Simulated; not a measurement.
# YAs: course of a relaxation

All numbers below come from an electronic-structure code, DFT r2SCAN, scalar-relativistic, plane waves, PAW. Run with 500 eV cutoff, 12×12×12 k-mesh, Gaussian smearing of 0.10 eV, no spin polarisation.

What was changed in SbAs: Sb → Y on all its sites, cell and atoms relaxed.

Input:

```yaml
crystal:
  lattice:
    - [2.060297353, 1.1895132313, 3.3659316841]
    - [-2.060297353, 1.1895132313, 3.3659316841]
    - [0.0, -2.3790264627, 3.3659316841]
  atoms:
    - { symbol: "Y", position: [0.5, 0.5, 0.5] }
    - { symbol: As, position: [0.0, 0.0, 0.0] }
basis:
  ecutwfc: 500
kpoints:
  mp_grid: { grid: [12, 12, 12] }
hamiltonian:
  xc: r2scan
scf:
  occupations: { method: gaussian, width: 0.1 }
output:
  forces: true
  stress: true
  eigenvalues: true
relax:
  adjacent_minimum: "off"
  f_tol: 0.01
  max_steps: 60
  cell: { stress_tol: 0.1 }
```

F is the free energy. Steps run on the plane waves of an earlier cell, but the last one, and at times one on the way, on a freshly chosen basis, so a repeated geometry can differ a little in energy.

Steps:

```json
{"step": "1", "F − F(1) (eV)": "0.0000", "largest force component (eV/Å)": "0.000", "V (Å³/atom)": "24.747", "P (GPa)": "-0.14"}
{"step": "2", "F − F(1) (eV)": "0.0000", "largest force component (eV/Å)": "0.000", "V (Å³/atom)": "24.656", "P (GPa)": "0.16"}
{"step": "3", "F − F(1) (eV)": "-0.0001", "largest force component (eV/Å)": "0.000", "V (Å³/atom)": "24.706", "P (GPa)": "0.00"}
{"step": "4", "F − F(1) (eV)": "0.0000", "largest force component (eV/Å)": "0.000", "V (Å³/atom)": "24.706", "P (GPa)": "0.00"}
```

Relaxed structure:

```
CELL_PARAMETERS angstrom
2.05947 1.18904 3.36306
-2.05947 1.18904 3.36306
0.00000 -2.37808 3.36306
ATOMIC_POSITIONS crystal
Y 0.50000 0.50000 0.50000
As 0.00000 0.00000 0.00000
```

Symmetry: Fm-3m, No. 225, cubic system. The conventional cell has a = 5.825 Å, b = 5.825 Å, c = 5.825 Å, α = 90.00°, β = 90.00°, γ = 90.00°. Around Y (site symmetry m-3m) lie 6 As at 2.91 Å. Around As (site symmetry m-3m) lie 6 Y at 2.91 Å.

The run converged. The run took roughly 80 core-seconds.